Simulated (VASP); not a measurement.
# GeSe (Fm-3m) in VASP: notebook

One crystal, GeSe, is run at these levels: RPBE, PBEsol+D3(BJ); tasks: single point, relaxation of cell and atoms.

Program: VASP 6.6.1. These are calculated values, not measurements. Logs are shortened: lines on timing, memory, paths and dates and some standing lists are left out, and cuts for length are marked.

**1. Starting point**

The structure is cubic, space group Fm-3m (No. 225). Conventional cell: a = 5.617 Å, b = 5.617 Å, c = 5.617 Å, α = 90.00°, β = 90.00°, γ = 90.00°. Around Se (site symmetry m-3m) lie 6 Ge at 2.81 Å. Ge (site symmetry m-3m) is surrounded by 6 Se at 2.81 Å.

Measurements of this composition are mostly on another form, of space group No. 62.

**2. Single point, RPBE**

Input file run.py:

```python
from ase.calculators.vasp import Vasp
from ase.dft.bandgap import bandgap
from ase.io import read

atoms = read('GeSe.cif')
calc = Vasp(
    directory='calc',
    xc='rpbe',
    pp='PBE',
    setups='gw',
    prec='Accurate',
    encut=550,
    ediff=1e-07,
    ismear=0,
    sigma=0.02,
    lreal=False,
    lasph=True,
    nelm=80,
    algo='Normal',
    isif=2,
    lwave=False,
    lcharg=True,
    lelf=True,
    lvhar=True,
    kpts=[8, 8, 8],
    gamma=True,
)
atoms.calc = calc

print('energy (eV):', atoms.get_potential_energy())
print('free energy (eV):', atoms.get_potential_energy(force_consistent=True))
print('forces (eV/A):')
print(atoms.get_forces())
print('stress (eV/A^3, Voigt):', atoms.get_stress())
print('Fermi level (eV):', calc.get_fermi_level())
gap, top, bottom = bandgap(calc)
print('band gap (eV):', gap, 'from (spin, k, band)', top, 'to', bottom)
```

Input file GeSe.cif:

```cif
data_GeSe
_cell_length_a 3.97175325
_cell_length_b 3.97175325
_cell_length_c 3.97175325
_cell_angle_alpha 60.00000000
_cell_angle_beta 60.00000000
_cell_angle_gamma 60.00000000
_space_group_name_H-M_alt 'P1'
_space_group_name_Hall 'P 1'
_space_group_IT_number 1
loop_
_space_group_symop_operation_xyz
'x,y,z'
loop_
_atom_site_label
_atom_site_type_symbol
_atom_site_symmetry_multiplicity
_atom_site_Wyckoff_symbol
_atom_site_fract_x
_atom_site_fract_y
_atom_site_fract_z
_atom_site_occupancy
Se1 Se 1 a 0.5000000000 0.5000000000 0.5000000000 1
Ge1 Ge 1 a 0.0000000000 0.0000000000 0.0000000000 1
```

Potentials or basis: VASP PAW PBE potentials, release 64 (Se_GW, Ge_d_GW).

Command:

```
$ python run.py
```

The program printed:

```text
energy (eV): -7.70497547
free energy (eV): -7.70497548
forces (eV/A):
[[ 0. -0.  0.]
 [-0.  0.  0.]]
stress (eV/A^3, Voigt): [-0.01811841 -0.01811841 -0.01811841 -0.         -0.         -0.        ]
Fermi level (eV): 4.43310705
band gap (eV): 0.12239999999999984 from (spin, k, band) (0, np.int64(4), np.int64(9)) to (0, np.int64(4), np.int64(10))
```

OUTCAR:

```text
ENCUT = 550.000000
   EDIFF = 1.00e-07
   GGA = RP
   PREC = Accurate
   ISIF = 2
   ISMEAR = 0
   NELM = 80
   LASPH = .TRUE.
   LREAL = .FALSE.

 ion  position               nearest neighbor table
   1  0.500  0.500  0.500-   2 2.81   2 2.81   2 2.81   2 2.81   2 2.81   2 2.81
   2  0.000  0.000  0.000-   1 2.81   1 2.81   1 2.81   1 2.81   1 2.81   1 2.81

  LATTYP: Found a face centered cubic cell.
 ALAT       =     5.6169073125

  Lattice vectors:

 A1 = (   3.9717532500,   0.0000000000,   0.0000000000)
 A2 = (   1.9858766250,   3.4396392121,   0.0000000000)
 A3 = (   1.9858766250,   1.1465464040,   3.2429229489)

Analysis of symmetry for initial positions (statically):
=====================================================================
 Subroutine PRICEL returns:
 Original cell was already a primitive cell.

 Routine SETGRP: Setting up the symmetry group for a
 face centered cubic supercell.

 Subroutine GETGRP returns: Found 48 space group operations
 (whereof 48 operations were pure point group operations)
 out of a pool of 48 trial point group operations.

The static configuration has the point symmetry O_h .

Analysis of symmetry for dynamics (positions and initial velocities):
=====================================================================
 Subroutine PRICEL returns:
 Original cell was already a primitive cell.

 Routine SETGRP: Setting up the symmetry group for a
 face centered cubic supercell.

 Subroutine GETGRP returns: Found 48 space group operations
 (whereof 48 operations were pure point group operations)
 out of a pool of 48 trial point group operations.

The dynamic configuration has the point symmetry O_h .

 Subroutine INISYM returns: Found 48 space group operations
[... 139 lines left out ...]
  ext. energy  EPLUGINS =         0.00000000
  ---------------------------------------------------
  free energy    TOTEN  =        -7.70497548 eV

  energy without entropy =       -7.70497546  energy(sigma->0) =       -7.70497547

 E-fermi :   4.4331     XC(G=0): -10.0407

 val. band max:        4.3719159404   @ k =   0.5000   0.0000   0.0000
 cond. band min:       4.4942987930   @ k =   0.5000   0.0000   0.0000
 fundamental gap:      0.1223828526
 Fermi energy:         4.4331070500

 k-point     1 :       0.0000    0.0000    0.0000
  band No.  band energies     occupation
      1     -20.9132      2.00000
      2     -20.9132      2.00000
      3     -20.9117      2.00000
      4     -20.9117      2.00000
      5     -20.9117      2.00000
      6     -10.6084      2.00000
      7      -1.1318      2.00000
      8       1.9594      2.00000
      9       1.9594      2.00000
     10       1.9594      2.00000
     11       8.4047      0.00000
     12       8.4047      0.00000
     13       8.4047      0.00000
     14      10.2939      0.00000
[... 377 lines left out ...]
      1     -20.9181      2.00000
      2     -20.9144      2.00000
      3     -20.9097      2.00000
      4     -20.9083      2.00000
      5     -20.9062      2.00000
      6      -8.9360      2.00000
      7      -4.7521      2.00000
      8      -0.0044      2.00000
      9       0.4858      2.00000
     10       3.2396      2.00000
     11       5.0457      0.00000
     12       7.6874      0.00000
     13       8.4494      0.00000
     14      11.9579      0.00000

 [... further k-points ...]

------------------------ aborting loop because EDIFF is reached ----------------------------------------

  FORCE on cell =-STRESS in cart. coord.  units (eV):
  Direction    XX          YY          ZZ          XY          YZ          ZX
  --------------------------------------------------------------------------------------
  -------------------------------------------------------------------------------------
  Total        0.8026971      0.8026971      0.8026971      0.0000000     -0.0000000      0.0000000
  in kB       29.0288931     29.0288931     29.0288931      0.0000000     -0.0000000      0.0000000
  external PRESSURE =      29.0288931 kB  Pullay stress =       0.0000000 kB

 VOLUME and BASIS-vectors are now :
 -----------------------------------------------------------------------------
  energy-cutoff  :      550.00
  volume of cell :       44.30
      direct lattice vectors                 reciprocal lattice vectors
     3.971753250  0.000000000  0.000000000     0.251777977 -0.145364083 -0.102787929
     1.985876625  3.439639212  0.000000000     0.000000000  0.290728166 -0.102787929
     1.985876625  1.146546404  3.242922949     0.000000000  0.000000000  0.308363787

 POSITION                                       TOTAL-FORCE (eV/Angst)
 -----------------------------------------------------------------------------------
      3.97175      2.29309      1.62146         0.000000     -0.000000      0.000000
      0.00000      0.00000      0.00000        -0.000000      0.000000      0.000000
 -----------------------------------------------------------------------------------
    total drift:                                0.000000     -0.000000     -0.000000

  FREE ENERGIE OF THE ION-ELECTRON SYSTEM (eV)
  ---------------------------------------------------
  free  energy   TOTEN  =        -7.7049754798 eV

  energy  without entropy=       -7.7049754646  energy(sigma->0) =       -7.70497547
```

INCAR:

```text
ENCUT = 550.000000
SIGMA = 0.020000
EDIFF = 1.00e-07
ALGO = Normal
GGA = RP
PREC = Accurate
ISIF = 2
ISMEAR = 0
NELM = 80
LASPH = .TRUE.
LCHARG = .TRUE.
LELF = .TRUE.
LVHAR = .TRUE.
LWAVE = .FALSE.
LREAL = .FALSE.
```

Wall time 30 s (1 thread of Intel Xeon Platinum 8488C (Sapphire Rapids), shared host); peak memory 0.17 GiB.

Results:

- Free energy: -7.7050 eV
- Pressure: 2.9 GPa
- Band gap on the k mesh: 0.12 eV, direct

Levels at points of the mesh, in eV from the valence-band top:
```csv
k point,band 7,band 8,band 9,band 10,band 11,band 12,band 13,band 14
"(0.00, 0.00, 0.00)",-5.50,-2.41,-2.41,-2.41,4.03,4.03,4.03,5.92
"(0.50, 0.00, 0.00)",-9.57,-2.17,-2.17,0.00,0.12,0.57,0.57,9.40
"(0.50, 0.50, 0.00)",-7.37,-6.47,-4.26,-4.26,2.79,5.58,5.58,6.91
```

Caveat: the PAW data sets were made with another functional, which shifts forces and pressure a little.

**3. Relaxation of cell and atoms, PBEsol+D3(BJ) (volume scaled by 1.08)**

Input file INCAR:

```
SYSTEM = GeSe
PREC = Accurate
ENCUT = 580
EDIFF = 1E-8
ISMEAR = -1
SIGMA = 0.05
LREAL = .False.
LASPH = .False.
NELM = 60
ALGO = Normal
ISIF = 3
LWAVE = .False.
LCHARG = .False.
GGA = PS
IVDW = 12
IBRION = 2
NSW = 40
EDIFFG = -0.01
NBANDS = 29
```

Input file KPOINTS:

```
Automatic mesh
0
Gamma
  8 8 8
  0 0 0
```

Input file POSCAR:

```
GeSe
1.0
    0.0000000000      2.8814329186      2.8814329186
    2.8814329186      0.0000000000      2.8814329186
    2.8814329186      2.8814329186      0.0000000000
Se Ge
1 1
Direct
    0.5000000000      0.5000000000      0.5000000000
    0.0000000000      0.0000000000      0.0000000000
```

Potentials or basis: VASP PAW PBE potentials, release 54 (Se, Ge).

Command:

```
$ cat potpaw_PBE.54/Se/POTCAR potpaw_PBE.54/Ge/POTCAR > POTCAR
$ mpirun -np 1 vasp_std > vasp.out
```

OUTCAR:

```text
SYSTEM = GeSe
   PREC = Accurate
   ENCUT = 580
   EDIFF = 1E-8
   ISMEAR = -1
   LREAL = .False.
   LASPH = .False.
   NELM = 60
   ISIF = 3
   GGA = PS
   IVDW = 12
   IBRION = 2
   NSW = 40
   EDIFFG = -0.01
 IVDW          = 12

 ion  position               nearest neighbor table
   1  0.500  0.500  0.500-
   2  0.000  0.000  0.000-

  LATTYP: Found a face centered cubic cell.
 ALAT       =     5.7628658372

  Lattice vectors:

 A1 = (   0.0000000000,   2.8814329186,   2.8814329186)
 A2 = (   2.8814329186,   0.0000000000,   2.8814329186)
 A3 = (   2.8814329186,   2.8814329186,   0.0000000000)

Analysis of symmetry for initial positions (statically):
=====================================================================
 Subroutine PRICEL returns:
 Original cell was already a primitive cell.

 Routine SETGRP: Setting up the symmetry group for a
 face centered cubic supercell.

 Subroutine GETGRP returns: Found 48 space group operations
 (whereof 48 operations were pure point group operations)
 out of a pool of 48 trial point group operations.

The static configuration has the point symmetry O_h .

Analysis of symmetry for dynamics (positions and initial velocities):
=====================================================================
 Subroutine PRICEL returns:
 Original cell was already a primitive cell.

 Routine SETGRP: Setting up the symmetry group for a
 face centered cubic supercell.

 Subroutine GETGRP returns: Found 48 space group operations
 (whereof 48 operations were pure point group operations)
 out of a pool of 48 trial point group operations.

The dynamic configuration has the point symmetry O_h .

 Subroutine INISYM returns: Found 48 space group operations
 (whereof 48 operations are pure point group operations),
 and found     1 'primitive' translations

[... 81 lines left out ...]
   ions per type =               1   1
   NGX,Y,Z   is equivalent  to a cutoff of  13.06, 13.06, 13.06 a.u.
   NGXF,Y,Z  is equivalent  to a cutoff of  26.11, 26.11, 26.11 a.u.
 SYSTEM =  GeSe
   PREC   = accura    normal or accurate (medium, high low for compatibility)
   ISTART =      0    job   : 0-new  1-cont  2-samecut
   ICHARG =      2    charge: 1-file 2-atom 10-const
   ISPIN  =      1    spin polarized calculation?
   LNONCOLLINEAR =      F non collinear calculations
   LSORBIT =      F    spin-orbit coupling
   LASPH  =      F    aspherical Exc in radial PAW
   ENCUT  =  580.0 eV  42.63 Ry    6.53 a.u.   8.00  8.00  8.00*2*pi/ulx,y,z
   NELM   =     60;   NELMIN=  2; NELMDL= -5     # of ELM steps
   EDIFF  = 0.1E-07   stopping-criterion for ELM
   LREAL  =      F    real-space projection
   EDIFFG = -.1E-01   stopping-criterion for IOM
   NSW    =     40    number of steps for IOM
   IBRION =      2    ionic relax: 0-MD 1-quasi-New 2-CG
   NFREE  =      1    steps in history (QN), initial steepest desc. (CG)
   ISIF   =      3    stress and relaxation
   ISYM   =      2    0-nonsym 1-usesym 2-fastsym
   POTIM  = 0.5000    time-step for ionic-motion
   TEBEG  =    0.0;   TEEND  =   0.0 temperature during run
   PSTRESS=    0.0 pullay stress
   NELECT =      10.0000    total number of electrons
   NUPDOWN=      -1.0000    fix difference up-down
   EMIN   =  10.00;   EMAX   =-10.00  energy-range for DOS
   EFERMI =   0.00;   METHOD = LEGACY
   ISMEAR =    -1;   SIGMA  =   0.05  broadening in eV -4-tet -1-fermi 0-gaus
   EFERMI_NEDOS =   21; number of points for ismear=-14 and -15
   IALGO  =     38    algorithm
   IMIX   =      4    mixing-type and parameters
     AMIX     =   0.40;   BMIX     =  1.00
     AMIX_MAG =   1.60;   BMIX_MAG =  1.00
  volume/ion in A,a.u.               =      23.92       161.44
  Fermi-wavevector in a.u.,A,eV,Ry     =   0.971530  1.835926 12.842144  0.943871
  Thomas-Fermi vector in A             =   2.101755
   LORBIT       =      0    0 simple, 1 ext, 2 COOP (PROOUT), +10 PAW based schemes
   GGA     = PS    functional components
   LHFCALC =     F    Hartree Fock is set to
   AEXX    =    0.0000 exact exchange contribution
   IVDW    =    12    specifies the selected vdW correction
   LEPSILON=     F    determine dielectric tensor
   LRPA    =     F    only Hartree local field effects (RPA)
 conjugate gradient relaxation of ions
 non-spin polarized calculation
  energy-cutoff  :      580.00
  volume of cell :       47.85
 maximum number of plane-waves:      1540
   NGX = 17   NGY = 17   NGZ = 17

--------------------------------------- Ionic step        1  -------------------------------------------

 number of electron      10.0000001 magnetization

 Free energy of the ion-electron system (eV)
  ---------------------------------------------------
  ext. energy  EPLUGINS =         0.00000000
  ---------------------------------------------------
  free energy    TOTEN  =        -9.17041383 eV

  energy without entropy =       -9.16934618  energy(sigma->0) =       -9.16988000

------------------------ aborting loop because EDIFF is reached ----------------------------------------

 Edisp (eV)   -0.59516

 E8    (eV) :    -0.3859
[... 1133 lines left out ...]
--------------------------------------- Ionic step        5  -------------------------------------------

 number of electron      10.0000000 magnetization

 Free energy of the ion-electron system (eV)
  ---------------------------------------------------
  ext. energy  EPLUGINS =         0.00000000
  ---------------------------------------------------
  free energy    TOTEN  =        -9.24779458 eV

  energy without entropy =       -9.24764026  energy(sigma->0) =       -9.24771742

 E-fermi :   5.2893     XC(G=0): -10.1463

 val. band max:        5.0723362327   @ k =   0.5000   0.0000   0.0000
 cond. band min:       5.4992754378   @ k =   0.5000   0.0000   0.0000
 fundamental gap:      0.4269392051
 Fermi energy:         5.2892568649
[... 515 lines left out ...]
  FREE ENERGIE OF THE ION-ELECTRON SYSTEM (eV)
  ---------------------------------------------------
  free  energy   TOTEN  =        -9.9015964436 eV

  energy  without entropy=       -9.9014421305  energy(sigma->0) =       -9.90151929

 reached required accuracy - stopping structural energy minimisation
```

Run time: 2.7 min. Hardware: 1 thread of Intel Xeon Platinum 8488C (Sapphire Rapids), shared host; peak memory 0.21 GiB.

Results:

```yaml
Free_energy: -9.9016 eV
Relaxed_volume: 20.83 Å³/atom
Relaxed_cell: a = 3.891 Å, b = 3.891 Å, c = 3.891 Å, α = 60.00°, β = 60.00°, γ = 60.00°
Space_group_after_relaxing_to_0.05_Å: Fm-3m (No. 225)
Energy_gained_by_relaxing: 68.0 meV/atom
Ionic_steps: 5
Pressure_after_relaxing: 0.0 GPa
Band_gap_on_the_k_mesh: 0.43 eV, direct
Dispersion_energy_per_atom: -0.327 eV
```

The path:
```csv
step,energy change (eV),largest force (eV/Å),pressure (GPa),volume (Å³)
1,0.0000,0.0000,-3.83,47.85
2,-0.1094,0.0000,-3.48,44.00
3,0.3596,0.0000,23.57,33.69
4,-0.1346,0.0000,-0.89,42.20
5,-0.1360,0.0000,0.04,41.66
```

Final structure:
```xyz
2
Lattice="0.0000 2.7515 2.7515 2.7515 0.0000 2.7515 2.7515 2.7515 0.0000" Properties=species:S:1:pos:R:3 pbc="T T T"
Se    2.7515    2.7515    2.7515
Ge    0.0000    0.0000    0.0000
```

Caveat: the PAW data sets were made with another functional, which shifts forces and pressure a little.

**4. For comparison**

An earlier run on the cell as given: functional PBE; potentials or basis VASP PAW PBE potentials, release 64 (Se, Ge_d); cutoff 520 eV; k mesh 8 × 8 × 8; occupations fermi-dirac, width 0.05 eV; no spin polarisation.

* Pressure: 1.5 GPa
* Band gap on the k mesh: 0.14 eV, direct

**5. Summary**

| task | level | potentials or basis | cell | cutoff (eV) | smearing | other keys | gap on the mesh (eV) | pressure (GPa) |
| --- | --- | --- | --- | --- | --- | --- | --- | --- |
| single point | RPBE | VASP PAW PBE potentials, release 64 (Se_GW, Ge_d_GW) | as given | 550 | gaussian 0.02 eV | - | 0.12 | 2.9 |
| relaxation of cell and atoms | PBEsol+D3(BJ) | VASP PAW PBE potentials, release 54 (Se, Ge) | relaxed from: volume scaled by 1.08 | 580 | fermi-dirac 0.05 eV | EDIFF = 1e-08; LASPH = no; NBANDS = 29 | 0.43 | 0.0 |
| single point | PBE | VASP PAW PBE potentials, release 64 (Se, Ge_d) | as given | 520 | fermi-dirac 0.05 eV | - | 0.14 | 1.5 |

Alike in all rows: no spin polarisation; k mesh 8 × 8 × 8.

Caveats: the PAW data sets were made with another functional, which shifts forces and pressure a little (some runs).

Absolute energies hang on the potentials; compare differences alone.
